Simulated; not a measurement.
**Na3PS3O: a short molecular-dynamics run**

What does Na3PS3O do over 20 steps of 2 fs at constant energy, with velocities drawn for 2000 K? The cell is a database structure of 16 atoms, taken as it stands, without a relaxation.

Method: DFT PBE, plane waves, PAW, scalar-relativistic, no spin polarisation.

### 1 The system as given

The cell holds 16 atoms (Na6O2P2S6): a = 7.555 Å, b = 7.555 Å, c = 5.992 Å, α = 90.00°, β = 90.00°, γ = 101.04°.

Coordinates:

```xyz
16
Lattice="4.8030 5.8312 0.0000 4.8030 -5.8312 0.0000 0.0000 0.0000 -5.9919" Properties=species:S:1:pos:R:3 pbc="T T T"
O     4.8030    3.5337   -2.3285
O     4.8030   -3.5337   -5.3244
S     4.8030    1.3890   -4.3615
S     4.8030   -1.3890   -1.3656
Na    1.9135    1.3505   -4.4969
Na    7.6926   -1.3505   -1.5010
Na    7.6926    1.3505   -4.4969
Na    1.9135   -1.3505   -1.5010
S     7.8972   -1.5476   -4.6419
S     1.7089    1.5476   -1.6460
S     1.7089   -1.5476   -4.6419
S     7.8972    1.5476   -1.6460
P     4.8030    3.4287   -3.8648
P     4.8030   -3.4287   -0.8688
Na    4.8030   -1.5348   -4.2315
Na    4.8030    1.5348   -1.2355
```

### 2 The run

input.yaml

```yaml
crystal:
  lattice:
    - [4.803046, 5.831177, 0.0]
    - [4.803046, -5.831177, 0.0]
    - [0.0, 0.0, -5.991927]
  atoms:
    - { symbol: O, position: [0.803, 0.197, 0.3886] }
    - { symbol: O, position: [0.197, 0.803, 0.8886] }
    - { symbol: S, position: [0.6191, 0.3809, 0.7279] }
    - { symbol: S, position: [0.3809, 0.6191, 0.2279] }
    - { symbol: Na, position: [0.315, 0.0834, 0.7505] }
    - { symbol: Na, position: [0.685, 0.9166, 0.2505] }
    - { symbol: Na, position: [0.9166, 0.685, 0.7505] }
    - { symbol: Na, position: [0.0834, 0.315, 0.2505] }
    - { symbol: S, position: [0.6894, 0.9548, 0.7747] }
    - { symbol: S, position: [0.3106, 0.0452, 0.2747] }
    - { symbol: S, position: [0.0452, 0.3106, 0.7747] }
    - { symbol: S, position: [0.9548, 0.6894, 0.2747] }
    - { symbol: P, position: [0.794, 0.206, 0.645] }
    - { symbol: P, position: [0.206, 0.794, 0.145] }
    - { symbol: Na, position: [0.3684, 0.6316, 0.7062] }
    - { symbol: Na, position: [0.6316, 0.3684, 0.2062] }
kpoints:
  mp_grid: { grid: [2, 2, 3] }
magnetization:
  spin_polarized: false
scf:
  occupations: { method: cold, width: 0.15 }
hamiltonian:
  pseudopotentials: { kind: paw }
  xc: pbe
basis:
  ecutwfc: 420
md:
  timestep: 2.0
  n_steps: 20
  ensemble: nve
  temperature: 2000.0
  initial_velocities: maxwell_boltzmann
  seed: 109775
```

Started as:

```bash
dft run input.yaml --threads 2 --pin off --max-ram 2560MiB --backend cpu --events-out ev --progress --plain --runs-dir out
```

Log:

```text
Warning: md: disabling space-group detection — thermal motion breaks the input geometry's symmetry, so no spatial operation reduces the k-mesh or symmetrises the density; time reversal is kept, so that k and −k are solved as one point where they differ and the mesh holds both, and exact exchange and, on two spinor components, a DFT+U term hold to it where the run has them: on two components no moment then forms, and a state that bears one, which a typed moment (crystal.atoms[].spin; refused beside efield: under a hybrid functional) reaches, can lie lower, under hf by electronvolts; crystal.symmetry.detect: false (a key that needs symmetry detection or time reversal refuses this as the deck is read) with time_reversal: false beside it drops time reversal too
Warning: RAYON_NUM_THREADS=2 ignored (pool sized by the plan → 2); use --threads N
Engine: dft, aarch64-unknown-linux-gnu
Pseudopotentials: kind: paw
Pseudopotential: O, paw, valence charge 6, recommended cutoff 420 eV (normal), O.paw
Pseudopotential: S, paw, valence charge 6, recommended cutoff 420 eV (normal), S.paw
Pseudopotential: Na, paw, valence charge 9, recommended cutoff 420 eV (normal), Na.paw
Pseudopotential: P, paw, valence charge 5, recommended cutoff 420 eV (normal), P.paw
Functional definition: PBE
  parameter kappa = 0.804
  parameter beta = 0.06672455060314922
  exchange = pbe_x(kappa = kappa, mu = beta*pi^2/3)
  correlation = pbe_c(beta = beta)
Crystal: 16 atoms, lattice volume = 335.637 Å³
Basis set: ecut = 420 eV, 6523 PW (Γ), exchange–correlation on 108×108×90 points (8 copies of the dense FFT grid, shifted against one another)
Bands: 72, of which v1, the nominal top of the filled ones, is band 56 counted from 1 (55 counted from 0)
Symmetry: 1 space group operations
k-points: 8 of 12 (time reversal used)
Non-local potential: O, projectors of the file, l = 0: 2, l = 1: 2, l = 2: 1
Non-local potential: S, projectors of the file, l = 0: 2, l = 1: 2, l = 2: 2
Non-local potential: Na, projectors of the file, l = 0: 3, l = 1: 2, l = 2: 1
Non-local potential: P, projectors of the file, l = 0: 2, l = 1: 2, l = 2: 2
PAW form: soft (Blöchl's): semilocal exchange-correlation on the pseudo side does not see the compensation charge
PAW one-centre angular grid: O, 110 points (default); XC on 64 Gauss nodes
PAW one-centre angular grid: S, 110 points (default); XC on 64 Gauss nodes
PAW one-centre angular grid: Na, 110 points (default); XC on 64 Gauss nodes
PAW one-centre angular grid: P, 110 points (default); XC on 64 Gauss nodes
Initial density: superposition of atomic densities (neutral atoms: chi_scale 0, normalization atom), corrected by the library's trained network
Initial wavefunctions: pseudopotential atomic-orbital guess
Functional: x = pbe(κ = 0.804, μ = 0.2195149727645171), c = pbe(β = 0.06672455060314922)
SCF iter   1: F=—  HF=-16991.883375 eV  |F-HF|=—  |Δ(HF+E_count)|=         —  Δρ=1.11e-3  dr2=5.33e-3  ethr=1.77e-3  ⟨swp⟩=8.6  Hψ=2762  notcnv=0
preconditioner: auto → Resta (q_TF=auto, 2.272 Å⁻¹)  ε∞=3.3  [insulator: Δε(μ)=2.825 eV  Ē_g=10.251 eV  σ=0.150 eV  W_gap=1.00  n_scr=66 (ndim 8)  ℏωp=15.7 eV  f_vac=0.056  D(μ)=0.00/eV (n_scr^D=0)  ε∞_Penn≈3.3]
SCF iter   2: F=—  HF=-16991.879291 eV  |F-HF|=—  |Δ(HF+E_count)|=   4.08e-3  S|Δr|=    0.00e0  Δρ=8.10e-4  dr2=3.80e-3  ethr=4.76e-6  ⟨swp⟩=3.1  Hψ=1274  notcnv=0
SCF iter   3: F=—  HF=-16991.878893 eV  |F-HF|=—  |Δ(HF+E_count)|=   3.99e-4  S|Δr|=    0.00e0  Δρ=4.85e-4  dr2=9.76e-4  ethr=3.39e-6  ⟨swp⟩=2.2  Hψ=615  notcnv=0
SCF iter   4: F=—  HF=-16991.879366 eV  |F-HF|=—  |Δ(HF+E_count)|=   4.73e-4  S|Δr|=    0.00e0  Δρ=1.86e-4  dr2=1.09e-4  ethr=8.71e-7  ⟨swp⟩=2.0  Hψ=691  notcnv=0
SCF iter   5: F=—  HF=-16991.879462 eV  |F-HF|=—  |Δ(HF+E_count)|=   9.61e-5  S|Δr|=    0.00e0  Δρ=1.60e-4  dr2=1.38e-4  ethr=9.76e-8  ⟨swp⟩=2.9  Hψ=864  notcnv=0
SCF iter   6: F=—  HF=-16991.879432 eV  |F-HF|=—  |Δ(HF+E_count)|=   2.97e-5  S|Δr|=    0.00e0  Δρ=4.40e-5  dr2=9.96e-6  ethr=9.76e-8  ⟨swp⟩=2.0  Hψ=732  notcnv=0
SCF iter   7: F=—  HF=-16991.878840 eV  |F-HF|=—  |Δ(HF+E_count)|=   5.92e-4  S|Δr|=    0.00e0  Δρ=7.49e-6  dr2=2.41e-7  ethr=8.89e-9  ⟨swp⟩=2.5  Hψ=934  notcnv=0
SCF iter   8: F=—  HF=-16991.878840 eV  |F-HF|=—  |Δ(HF+E_count)|=   1.04e-7  S|Δr|=    0.00e0  Δρ=2.06e-6  dr2=1.93e-8  ethr=2.15e-10  ⟨swp⟩=3.9  Hψ=1147  notcnv=0
SCF iter   9: F=-16991.878840 eV  HF=-16991.878840 eV  |F-HF|=2.91e-9  |Δ(HF+E_count)|=   9.51e-9  S|Δr|=    0.00e0  Δρ=1.21e-6  dr2=4.77e-9  ethr=1.43e-11  ⟨swp⟩=5.0  Hψ=1844  notcnv=0
SCF 1 converged in 9 iterations: F = -16991.878840 eV  dr2 = 4.77e-9
md step     0: t =     0.00 fs  T =  2000.0 K  F+E_penalty+E_count = -16991.87884025 eV  E_kin = 3.877800 eV  conserved = -16988.00104028 eV  (9 SCF iters)
[... 14 lines left out ...]
md step     1: t =     2.00 fs  T =  1966.8 K  F+E_penalty+E_count = -16991.81201137 eV  E_kin = 3.813345 eV  conserved = -16987.99866654 eV  (9 SCF iters)
[... 12 lines left out ...]
md step     2: t =     4.00 fs  T =  1876.4 K  F+E_penalty+E_count = -16991.63368774 eV  E_kin = 3.638246 eV  conserved = -16987.99544178 eV  (9 SCF iters)
[... 1 line left out ...]
md step     3: t =     6.00 fs  T =  1752.7 K  F+E_penalty+E_count = -16991.39088854 eV  E_kin = 3.398357 eV  conserved = -16987.99253120 eV  (9 SCF iters)
md step     4: t =     8.00 fs  T =  1618.6 K  F+E_penalty+E_count = -16991.12853051 eV  E_kin = 3.138296 eV  conserved = -16987.99023425 eV  (9 SCF iters)
md step     5: t =    10.00 fs  T =  1492.8 K  F+E_penalty+E_count = -16990.88302542 eV  E_kin = 2.894410 eV  conserved = -16987.98861542 eV  (6 SCF iters)
md step     6: t =    12.00 fs  T =  1388.6 K  F+E_penalty+E_count = -16990.68022458 eV  E_kin = 2.692436 eV  conserved = -16987.98778906 eV  (5 SCF iters)
md step     7: t =    14.00 fs  T =  1312.8 K  F+E_penalty+E_count = -16990.53327170 eV  E_kin = 2.545335 eV  conserved = -16987.98793664 eV  (4 SCF iters)
md step     8: t =    16.00 fs  T =  1263.9 K  F+E_penalty+E_count = -16990.43984796 eV  E_kin = 2.450622 eV  conserved = -16987.98922644 eV  (4 SCF iters)
md step     9: t =    18.00 fs  T =  1231.8 K  F+E_penalty+E_count = -16990.38008047 eV  E_kin = 2.388418 eV  conserved = -16987.99166262 eV  (5 SCF iters)
md step    10: t =    20.00 fs  T =  1198.1 K  F+E_penalty+E_count = -16990.31768001 eV  E_kin = 2.322947 eV  conserved = -16987.99473343 eV  (9 SCF iters)
md step    11: t =    22.00 fs  T =  1141.4 K  F+E_penalty+E_count = -16990.20980313 eV  E_kin = 2.213015 eV  conserved = -16987.99678856 eV  (5 SCF iters)
md step    12: t =    24.00 fs  T =  1051.4 K  F+E_penalty+E_count = -16990.03364490 eV  E_kin = 2.038553 eV  conserved = -16987.99509143 eV  (6 SCF iters)
md step    13: t =    26.00 fs  T =   946.5 K  F+E_penalty+E_count = -16989.82419359 eV  E_kin = 1.835120 eV  conserved = -16987.98907340 eV  (7 SCF iters)
md step    14: t =    28.00 fs  T =   871.2 K  F+E_penalty+E_count = -16989.67387678 eV  E_kin = 1.689208 eV  conserved = -16987.98466840 eV  (5 SCF iters)
md step    15: t =    30.00 fs  T =   854.8 K  F+E_penalty+E_count = -16989.64539897 eV  E_kin = 1.657371 eV  conserved = -16987.98802781 eV  (4 SCF iters)
md step    16: t =    32.00 fs  T =   874.4 K  F+E_penalty+E_count = -16989.69036508 eV  E_kin = 1.695353 eV  conserved = -16987.99501164 eV  (5 SCF iters)
md step    17: t =    34.00 fs  T =   879.8 K  F+E_penalty+E_count = -16989.70420792 eV  E_kin = 1.705876 eV  conserved = -16987.99833198 eV  (5 SCF iters)
md step    18: t =    36.00 fs  T =   841.8 K  F+E_penalty+E_count = -16989.62923686 eV  E_kin = 1.632178 eV  conserved = -16987.99705847 eV  (5 SCF iters)
md step    19: t =    38.00 fs  T =   764.7 K  F+E_penalty+E_count = -16989.47656800 eV  E_kin = 1.482744 eV  conserved = -16987.99382387 eV  (5 SCF iters)
[... 12 lines left out ...]
md step    20: t =    40.00 fs  T =   671.2 K  F+E_penalty+E_count = -16989.29189091 eV  E_kin = 1.301305 eV  conserved = -16987.99058571 eV  (9 SCF iters)
SCF converged after 9 iterations
Stability not checked: this state was not tested for a lower state beside it, because cold or Methfessel-Paxton smearing, or corrected tetrahedra, fill the levels in a way that the test cannot read (fill_not_monotonic; see scf.lower_state_search)
Free energy (F): -16989.291891 eV
Harris-Foulkes:  -16989.291891 eV  (|F-HF|=2.02e-9)
Internal energy: -16989.291891 eV  (E = F + TS)
E sigma→0 (E₀):  -16989.291891 eV
Fermi energy:    4.460752 eV
Step filling:    the computed levels leave a gap of 2.5881 eV = 17.3 smearing widths at the electron count; against every level under it full and every level over it empty, smearing changes F+E_penalty+E_count by -3.06e-35 meV and its σ→0 estimate by -3.30e-32 meV
--- Per-component energies (eV) ---
  E_band       = -1428.732603
  E_kinetic    = 1878.310199
  E_local      = -10403.261637  (includes V_loc(G=0)·N_el)
  E_nonlocal   = 1021.465794
  E_hartree    = 3787.766056
  E_xc         = -1096.297394
  E_vxc        = -1146.752232  (∫ρ·V_xc dr)
  E_paw        = -6635.052349  (= ΣΔE_a)
  E_vpaw       = -354.030019  (= ΣTr[D̂ρ^β])
  E_aug_tail   = 0.004733  (compensation charges beyond the density's cutoff)
  E_ewald      = -5542.227293
  E_smearing   = 0.000000  (= −TS)
  E_closure    = -0.000000  (closes the sum)
  Σ components = -16989.291891   (vs F -16989.291891, Δ=0.00e0)
--- Forces (eV/Å), atoms counted from 1 ---
  atom   1  O      0.18757593    -0.13659138    -2.96063734
  atom   2  O      0.67943354    -0.07538283    -0.64576093
  atom   3  S      0.46259139    -0.20740340    -1.03421218
  atom   4  S     -0.25112193     0.52461441    -0.23664280
  atom   5  Na    -0.43127202     0.26190039    -1.05945355
  atom   6  Na    -0.14964977    -0.25103036     0.08386915
  atom   7  Na     0.81387510    -1.11098331    -0.14314418
  atom   8  Na     1.07400576     0.65684429     0.28545941
  atom   9  S     -0.49110785    -0.12990748    -0.17910139
  atom  10  S      1.14774940    -1.03798754     0.38198231
  atom  11  S     -0.88936880     0.05752490     1.17513613
  atom  12  S      1.15982022     0.75817157     0.88005718
  atom  13  P     -1.23146115     2.28851935     2.58184865
  atom  14  P     -2.30898155    -0.56652709     0.82226940
  atom  15  Na     0.16759520    -1.91013507    -0.10391885
  atom  16  Na     0.06033934     0.87840309     0.15225339
  max |Σ_I F_I| component: 2.95e-5 eV/Å
--- MD trajectory: 20 steps, t = 0.0 → 40.0 fs ---
  final state: T = 671.2 K   F+E_penalty+E_count = -16989.29189091 eV   E_kin = 1.301305 eV
  conserved energy: peak-to-peak 1.637e-2 eV (1.023e-3 eV/atom) over 40.0 fs
```

Wall time 2.3 min (2 threads of an Arm CPU, shared host); peak memory 0.72 GiB.

### 3 What the atoms did

One step in 2; energies are changes from step 0; msd is the mean square displacement from the start, the centre of mass held:

| time (fs) | T (K) | potential energy change (meV/atom) | total energy change (meV/atom) | msd Na (Å²) | msd S (Å²) | msd O (Å²) | msd P (Å²) |
| --- | --- | --- | --- | --- | --- | --- | --- |
| 0.0 | 2000 | 0.0 | 0.00 | 0.000 | 0.000 | 0.000 | 0.000 |
| 4.0 | 1876 | 15.3 | 0.35 | 0.004 | 0.002 | 0.006 | 0.001 |
| 8.0 | 1619 | 46.9 | 0.68 | 0.015 | 0.007 | 0.020 | 0.004 |
| 12.0 | 1389 | 74.9 | 0.83 | 0.034 | 0.015 | 0.034 | 0.008 |
| 16.0 | 1264 | 89.9 | 0.74 | 0.058 | 0.025 | 0.044 | 0.010 |
| 20.0 | 1198 | 97.6 | 0.39 | 0.088 | 0.035 | 0.048 | 0.013 |
| 24.0 | 1051 | 115.3 | 0.37 | 0.122 | 0.046 | 0.049 | 0.017 |
| 28.0 | 871 | 137.8 | 1.02 | 0.158 | 0.055 | 0.049 | 0.022 |
| 32.0 | 874 | 136.8 | 0.38 | 0.193 | 0.063 | 0.043 | 0.028 |
| 36.0 | 842 | 140.6 | 0.25 | 0.228 | 0.070 | 0.036 | 0.036 |
| 40.0 | 671 | 161.7 | 0.65 | 0.259 | 0.076 | 0.031 | 0.046 |

time (fs), T (K) and a bar:
```
      0.0       2000 ##############################
      2.0       1967 #############################
      4.0       1876 ###########################
      6.0       1753 ########################
      8.0       1619 #####################
     10.0       1493 ###################
     12.0       1389 ################
     14.0       1313 ##############
     16.0       1264 #############
     18.0       1232 #############
     20.0       1198 ############
     22.0       1141 ###########
     24.0       1051 #########
     26.0        946 ######
     28.0        871 #####
     30.0        855 ####
     32.0        874 #####
     34.0        880 #####
     36.0        842 ####
     38.0        765 ##
     40.0        671
```

Pair distribution over the second half of the run:

| r (Å) | g S–Na |
| --- | --- |
| 0.68 | 0.00 |
| 0.84 | 0.00 |
| 1.00 | 0.00 |
| 1.16 | 0.00 |
| 1.32 | 0.00 |
| 1.48 | 0.00 |
| 1.64 | 0.00 |
| 1.80 | 0.00 |
| 1.96 | 0.00 |
| 2.12 | 0.00 |
| 2.28 | 0.55 |
| 2.44 | 0.76 |
| 2.60 | 2.09 |
| 2.76 | 3.01 |
| 2.92 | 2.45 |

### 4 Snapshots as a file

Positions (Å) and forces (eV/Å):

```xyz
16
Lattice="4.803 5.831 0.000 4.803 -5.831 0.000 0.000 0.000 -5.992" Properties=species:S:1:pos:R:3:forces:R:3 pbc="T T T" time_fs=6.0 T=1753 dE=0.4880
O     4.766    3.417   -2.231    0.434    0.860   -3.179
O     4.809   -3.516   -5.323   -0.284   -0.228   -0.240
S     4.816    1.333   -4.298    0.166    0.575   -0.293
S     4.831   -1.396   -1.344   -0.274   -0.009   -0.120
Na    1.937    1.354   -4.428   -0.092    0.087   -0.202
Na    7.715   -1.310   -1.554   -0.123   -0.148    0.035
Na    7.657    1.436   -4.503    0.022   -0.054   -0.052
Na    1.831   -1.376   -1.479    0.180    0.150   -0.096
S     7.961   -1.585   -4.659   -0.396    0.332   -0.050
S     1.730    1.578   -1.682   -0.716    0.045    0.467
S     1.763   -1.542   -4.707   -0.716   -0.448    0.782
S     7.907    1.560   -1.677   -0.757   -0.319   -0.088
P     4.818    3.418   -3.888    0.540   -0.739    2.596
P     4.737   -3.440   -0.880    2.063    0.483    0.314
Na    4.724   -1.417   -4.188    0.045   -0.320   -0.090
Na    4.780    1.485   -1.244   -0.093   -0.268    0.215
16
Lattice="4.803 5.831 0.000 4.803 -5.831 0.000 0.000 0.000 -5.992" Properties=species:S:1:pos:R:3:forces:R:3 pbc="T T T" time_fs=14.0 T=1313 dE=1.3456
O     4.732    3.293   -2.205    0.782    1.787   -3.492
O     4.806   -3.500   -5.331   -0.492   -0.462   -0.419
S     4.837    1.268   -4.218    0.359    1.121   -0.602
S     4.863   -1.405   -1.318   -0.491    0.137   -0.228
Na    1.965    1.360   -4.340   -0.231    0.142   -0.490
Na    7.741   -1.259   -1.623   -0.186   -0.284    0.085
Na    7.610    1.549   -4.514    0.136   -0.135   -0.094
Na    1.726   -1.407   -1.452    0.320    0.289   -0.188
S     8.039   -1.628   -4.684   -0.725    0.570   -0.161
S     1.746    1.619   -1.721   -1.108   -0.105    0.832
S     1.824   -1.542   -4.779   -1.165   -0.724    1.399
S     7.907    1.571   -1.720   -1.295   -0.554   -0.211
P     4.848    3.390   -3.876    0.694   -1.344    2.596
P     4.686   -3.446   -0.889    3.458    0.893    0.750
Na    4.620   -1.270   -4.132    0.099   -0.860   -0.172
Na    4.747    1.411   -1.250   -0.154   -0.472    0.396
16
Lattice="4.803 5.831 0.000 4.803 -5.831 0.000 0.000 0.000 -5.992" Properties=species:S:1:pos:R:3:forces:R:3 pbc="T T T" time_fs=20.0 T=1198 dE=1.5612
O     4.725    3.243   -2.271    0.806    1.855   -1.074
O     4.792   -3.500   -5.346   -0.377   -0.602    0.092
S     4.857    1.233   -4.165    0.487    1.355   -0.839
S     4.881   -1.411   -1.301   -0.530    0.297   -0.303
Na    1.983    1.367   -4.283   -0.288    0.158   -0.729
Na    7.758   -1.226   -1.674   -0.243   -0.311    0.111
Na    7.577    1.631   -4.523    0.234   -0.251   -0.123
Na    1.653   -1.425   -1.435    0.430    0.343   -0.200
S     8.089   -1.654   -4.704   -0.519    0.440   -0.068
S     1.745    1.649   -1.740   -1.059   -0.250    1.029
S     1.855   -1.550   -4.816   -1.258   -0.758    1.704
S     7.891    1.573   -1.754   -0.764   -0.256    0.088
P     4.879    3.352   -3.835    0.274   -1.062    0.043
P     4.690   -3.440   -0.888    2.846    0.665    0.055
Na    4.543   -1.173   -4.093    0.111   -1.341   -0.179
Na    4.719    1.348   -1.248   -0.150   -0.283    0.393
16
Lattice="4.803 5.831 0.000 4.803 -5.831 0.000 0.000 0.000 -5.992" Properties=species:S:1:pos:R:3:forces:R:3 pbc="T T T" time_fs=26.0 T=946 dE=2.0546
O     4.734    3.232   -2.353    0.300    1.487    4.636
O     4.770   -3.512   -5.359   -0.111   -0.638    0.594
S     4.882    1.212   -4.122    0.586    1.321   -1.038
S     4.894   -1.413   -1.287   -0.480    0.491   -0.353
Na    1.996    1.377   -4.237   -0.326    0.172   -0.943
Na    7.771   -1.198   -1.723   -0.292   -0.283    0.125
Na    7.548    1.709   -4.534    0.366   -0.431   -0.149
Na    1.586   -1.438   -1.421    0.532    0.369   -0.142
S     8.133   -1.675   -4.725   -0.225    0.181    0.042
S     1.732    1.675   -1.748   -0.731   -0.413    1.097
S     1.872   -1.567   -4.835   -1.239   -0.667    1.839
S     7.867    1.572   -1.787    0.071    0.192    0.494
P     4.913    3.303   -3.796    0.141   -0.190   -5.666
P     4.726   -3.426   -0.885    1.426    0.178   -0.701
Na    4.468   -1.097   -4.057    0.089   -1.802   -0.167
Na    4.690    1.281   -1.240   -0.106    0.033    0.333
16
Lattice="4.803 5.831 0.000 4.803 -5.831 0.000 0.000 0.000 -5.992" Properties=species:S:1:pos:R:3:forces:R:3 pbc="T T T" time_fs=34.0 T=880 dE=2.1746
O     4.758    3.268   -2.326    0.392    0.940    1.090
O     4.738   -3.550   -5.359    0.343   -0.387   -0.022
S     4.925    1.206   -4.082    0.587    0.712   -1.101
S     4.903   -1.407   -1.275   -0.350    0.659   -0.324
Na    2.006    1.394   -4.198   -0.393    0.219   -1.081
Na    7.782   -1.166   -1.786   -0.228   -0.260    0.104
Na    7.518    1.803   -4.552    0.616   -0.781   -0.159
Na    1.510   -1.447   -1.405    0.713    0.440    0.024
S     8.188   -1.701   -4.752   -0.220   -0.081   -0.024
S     1.704    1.704   -1.741    0.193   -0.719    0.842
S     1.875   -1.600   -4.830   -1.112   -0.359    1.604
S     7.838    1.574   -1.823    0.871    0.615    0.814
P     4.960    3.236   -3.832   -0.728    1.023   -1.795
P     4.796   -3.406   -0.892   -0.762   -0.441   -0.068
Na    4.371   -1.038   -4.012    0.085   -2.076   -0.136
Na    4.648    1.193   -1.222   -0.008    0.495    0.232
16
Lattice="4.803 5.831 0.000 4.803 -5.831 0.000 0.000 0.000 -5.992" Properties=species:S:1:pos:R:3:forces:R:3 pbc="T T T" time_fs=40.0 T=671 dE=2.5869
O     4.784    3.318   -2.262    0.188   -0.137   -2.961
O     4.722   -3.588   -5.359    0.679   -0.075   -0.646
S     4.965    1.211   -4.065    0.463   -0.207   -1.034
S     4.905   -1.395   -1.270   -0.251    0.525   -0.237
Na    2.006    1.410   -4.187   -0.431    0.262   -1.059
Na    7.786   -1.147   -1.831   -0.150   -0.251    0.084
Na    7.507    1.860   -4.568    0.814   -1.111   -0.143
Na    1.465   -1.446   -1.393    1.074    0.657    0.285
S     8.227   -1.720   -4.773   -0.491   -0.130   -0.179
S     1.685    1.716   -1.725    1.148   -1.038    0.382
S     1.863   -1.630   -4.805   -0.889    0.058    1.175
S     7.826    1.583   -1.840    1.160    0.758    0.880
P     4.987    3.197   -3.892   -1.231    2.289    2.582
P     4.841   -3.395   -0.899   -2.309   -0.567    0.822
Na    4.299   -1.030   -3.981    0.168   -1.910   -0.104
Na    4.616    1.135   -1.204    0.060    0.878    0.152
```

### 5 What came out

| quantity | value |
| --- | --- |
| length | 20 steps of 2 fs |
| temperature, first and last step | 2000 and 671 K |
| temperature, second half | mean 918 K, from 671 to 1198 K |
| potential energy, second half | +132 meV/atom from the start |
| largest change of the total energy | 1.02 meV/atom |
| mean square displacement, second half | Na 0.175, S 0.058, O 0.043, P 0.027 Å² |

**Reading.** The temperature starts at 2000 K and averages 918 K in the second half, where it still falls, from 1198 to 671 K. The total energy strays from its start by at most 1.02 meV/atom, 0.7 % of the mean kinetic energy, which is good for a step of 2 fs. The farthest move is 0.76 Å against a mean nearest distance of 2.1 Å: a large displacement, and the run is too short to tell whether atoms leave their places. A run of 40 fs with 16 atoms shows the motion but fixes no equilibrium value.
